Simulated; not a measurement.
## RbH: how strain makes field gradients

```xyz
2
Lattice="0.0000 3.0185 3.0185 3.0185 0.0000 3.0185 3.0185 3.0185 0.0000" Properties=species:S:1:pos:R:3 pbc="T T T"
Rb    0.0000    0.0000    0.0000
H     3.0185    3.0185    3.0185
```

Atom numbers follow the list: Rb1, H2.

Conventional cell: a = 6.037 Å, b = 6.037 Å, c = 6.037 Å, α = 90.00°, β = 90.00°, γ = 90.00°. Around Rb (atom 1) lie 6 H at 3.02 Å. Around H (atom 2) lie 6 Rb at 3.02 Å.

The cell is COD entry 9008709, as deposited and not checked against the literature; nothing was relaxed.

The calculation used an electronic-structure code, DFT, PBEsol, all-electron PAW with datasets made for the crystal, scalar-relativistic.

Settings: a Γ-centred 9×9×9 k mesh, Fermi–Dirac smearing of 0.01 eV, cutoff 200 eV (chosen by the program for this cell), no spin polarisation.

The strain is applied along the Cartesian axes of the cell as listed (the other components stay zero). Fractional coordinates are held (clamped ions).

The columns are Cartesian components of the electric field gradient at the nuclei, in 10²¹ V/m².

Spin–orbit coupling is left out, which moves gradients at and beside heavy atoms by some per cent and at worst by a factor of two.

Only quantities that a quadratic follows smoothly over the whole series are listed; rougher ones are left out.

```
    εzz  Vzz at Rb1
-0.0200       -0.81
 0.0000        0.00
 0.0100        0.38
 0.0200        0.74
```

Q: Fit the series and give the gradient–strain slopes.

A: Least-squares fits y = p0 + p1 x + p2 x² to the rows give Vzz at Rb1: p1 = 38.8, p2 = -89. The slopes p1 are in 10²¹ V/m² per unit strain, for clamped ions.

Q: One run, at εzz = -0.0100, is withheld. Predict its row.

A: The fits give -0.40; the run gave -0.40.

Run times: 5 timed runs behind this (inputs of 2 atoms) needed 4.5 to 5.8 s of wall time each (median 4.7 s), on one thread of Arm Neoverse V1 or Intel Xeon Platinum 8488C (Sapphire Rapids). Launch command: `dft run input.yaml --threads 1 --pin off --max-ram 3072MiB --backend cpu --events-out ev --progress --plain --runs-dir out`. The hosts were shared, and the program was a development build.
